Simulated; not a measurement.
TiAs:

```
As Ti
1.0
     3.68019    0.00000    0.00000
    -1.84009    3.18714    0.00000
     0.00000    0.00000    6.02367
As Ti
2 2
Cartesian
  0.0000 2.1248 1.5059
  1.8401 1.0624 4.5178
  0.0000 0.0000 0.0000
  0.0000 0.0000 3.0118
```

The cell is a database's computed one.

- Program: an electronic-structure code
- Task: relaxation of cell and atoms
- Functional: RPBE
- Dispersion: D4
- Potentials or basis: built-in PAW
- Cutoff: 420 eV (not typed: the program's choice for these potentials)
- k mesh: 8 × 8 × 5
- Occupations: fermi-dirac, width 0.05 eV
- Spin: no spin polarisation

At the start: volume 17.66 Å³/atom.

**Question.** How do energy, volume and symmetry change on relaxing?

**Answer.** It ends after 5 steps and the volume is 17.17 Å³/atom (-2.8 %); space group P6_3/mmc (No. 194, to 0.05 Å).

Step by step:
| step | energy change (eV) | largest force (eV/Å) | volume (Å³) |
| --- | --- | --- | --- |
| 1 | 0.0000 | 0.0000 | 70.65 |
| 2 | -0.0285 | 0.0000 | 68.40 |
| 3 | -0.0302 | 0.0000 | 68.75 |
| 4 | -0.0302 | 0.0000 | 68.69 |
| 5 | -0.0299 | 0.0000 | 68.69 |

Final structure:
```xyz
4
Lattice="3.5944 0.0000 0.0000 -1.7972 3.1129 0.0000 0.0000 0.0000 6.1395" Properties=species:S:1:pos:R:3 pbc="T T T"
As    0.0000    2.0752    1.5349
As    1.7972    1.0376    4.6046
Ti    0.0000    0.0000    0.0000
Ti    0.0000    0.0000    3.0698
```

Caveat: the plane-wave basis is chosen anew once the cell has moved, so the energies of steps on either side of that aren't comparable; pairwise dispersion overbinds metals, which lowers pressure and volume; the PAW data sets come from PBE, with cores solved anew for the run's functional, which leaves a small shift of forces and pressure.

Run time: a run of the RPBE+D4 cell relaxation behind this (4 atoms in its input) took 14 s on one thread of Intel Xeon at 2.3 GHz, with a peak memory of 0.41 GiB. The command was `dft run input.yaml --threads 1 --pin off --max-ram 3584MiB --backend cpu --events-out ev --progress --plain --runs-dir out`. The host was shared, and the program was a development build.
